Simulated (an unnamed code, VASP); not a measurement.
AlP in VASP and in the unnamed code

File INCAR:

```
PREC = Accurate
ENCUT = 520
EDIFF = 1E-6
ISMEAR = 0
SIGMA = 0.02
LREAL = F
LASPH = T
NELM = 100
ALGO = Fast
ISIF = 2
LWAVE = F
LCHARG = F
GGA = PE
NBANDS = 16
```

Contents of KPOINTS:

```
regular mesh
0
Gamma
  9 9 4
```

Contents of POSCAR:

```
AlP
1.0
    3.8876750221      0.0000000000      0.0000000000
   -1.9438375111      3.3668253308      0.0000000000
    0.0000000000      0.0000000000      6.3807248745
Al P
2 2
Direct
    0.3333333333      0.6666666667      0.0000436911
    0.6666666667      0.3333333333      0.5000436911
    0.3333333333      0.6666666667      0.3749563089
    0.6666666667      0.3333333333      0.8749563089
```

Input for the unnamed code:

```yaml
crystal:
  lattice:
    - [3.8876750221, 0.0, 0.0]
    - [-1.9438375111, 3.3668253308, 0.0]
    - [0.0, 0.0, 6.3807248745]
  atoms:
    - { symbol: Al, position: [0.3333333333, 0.6666666667, 4.36911e-05] }
    - { symbol: Al, position: [0.6666666667, 0.3333333333, 0.5000436911] }
    - { symbol: P, position: [0.3333333333, 0.6666666667, 0.3749563089] }
    - { symbol: P, position: [0.6666666667, 0.3333333333, 0.8749563089] }
basis:
  ecutwfc: 420
kpoints:
  mp_grid: { grid: [9, 9, 4] }
hamiltonian:
  xc: pbe
scf:
  occupations: { method: gaussian, width: 0.02 }
  algorithm: density_mixing
output:
  forces: true
  eigenvalues: true
  stress: true
```

Measurements of this composition are mostly on another form, of space group No. 216.

Alike in both runs: task single point; functional PBE; k mesh 9 × 9 × 4; occupations gaussian, width 0.02 eV; no spin polarisation.

|  | VASP | unnamed code |
| --- | --- | --- |
| version | VASP 6.6.1 | unnamed code |
| potentials or method | VASP PAW PBE potentials, release 64 (Al, P) | scalar-relativistic, plane waves, PAW |
| plane-wave cutoff (eV) | 520 | 420 |
| valence electrons in the cell | 16 | 16 |

VASP gave:

```
gap on the k mesh at the Fermi level (eV) : 2.00
pressure (GPa)                            : -0.1
```

Estimate the unnamed code's values.

gap on the k mesh at the Fermi level (eV): 2.00; pressure (GPa): 0.0.

Caveats: an odd mesh through Γ misses points on the zone boundary, where band edges often lie. Expect the measured gap to be larger: semilocal functionals such as PBE lack the derivative discontinuity.
